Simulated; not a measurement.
CaIn: a faulty run and its cure

The input below was meant for crystalline CaIn, with PBE, plane waves and PAW.

```yaml
crystal:
  lattice:
    - [3.84336532, 0.0, 0.0]
    - [0.0, 3.84336532, 0.0]
    - [0.0, 0.0, 3.84336532]
  atoms:
    - { symbol: Ca, position: [0.0, 0.0, 0.0] }
    - { symbol: In, position: [0.5, 0.5, 0.5] }
basis:
  ecutwfc: 420
kpoints:
  mp_grid: { grid: [12, 12, 12] }
hamiltonian:
  xc: pbe
scf:
  occupations: { method: gaussian, width: 0.1 }
  max_iter: 3
output:
  forces: true
  stress: true
  eigenvalues: true
```

Output, shortened (HF is the Harris–Foulkes energy, dr2 the density residual in eV):

```text
Pseudopotential: Ca, paw, valence charge 10, recommended cutoff 420 eV (normal)
Pseudopotential: In, paw, valence charge 13, recommended cutoff 420 eV (normal)
Crystal: 2 atoms, lattice volume = 56.772 Å³
Basis set: ecut = 420 eV, 1141 PW (Γ), exchange–correlation on 54×54×54 points (8 copies of the dense FFT grid, shifted against one another)
Bands: 16, of which v1, the nominal top of the filled ones, is band 12 counted from 1 (11 counted from 0)
Symmetry: 48 space group operations
Space group: Pm-3m (ITA 221), of the structure as read, at distance tolerance 3.8e-5 Å
k-points: 84 of 1728
Initial density: superposition of atomic densities, corrected by the library's trained network
SCF iter   1: HF=-7415.666857 eV  Δρ=7.15e-4  dr2=3.27e-4
SCF iter   2: HF=-7415.666862 eV  Δρ=3.78e-4  dr2=7.28e-5
SCF iter   3: HF=-7415.666885 eV  Δρ=8.91e-5  dr2=3.12e-6
Error: did not converge after 3 iterations: dr2 = 3.12e-6 (threshold 1.00e-7), under the density mixer `msr1`, which `scf.mixing.algorithm: auto` chose by the deck's other keys (type `scf.mixing.algorithm: msr1` to keep it); raise `scf.max_iter`, which need not help a stalled SCF …
```

Question: What is wrong, and how is it cured?

Answer: The fault is too few SCF iterations allowed. The limit came before the density residual met its threshold. The cure is a higher or no limit.

Mended input, as a difference:

```diff
 scf:
-  max_iter: 3
```

The mended run converges, with no gap, a pressure of 0.53 GPa.

Run times: of two timed runs behind this (inputs of 2 atoms; 1 unconverged or failed), the shorter lasted 3 s of wall time and the longer 3.4 s, on 2 threads (processor not recorded). The program was a development build.
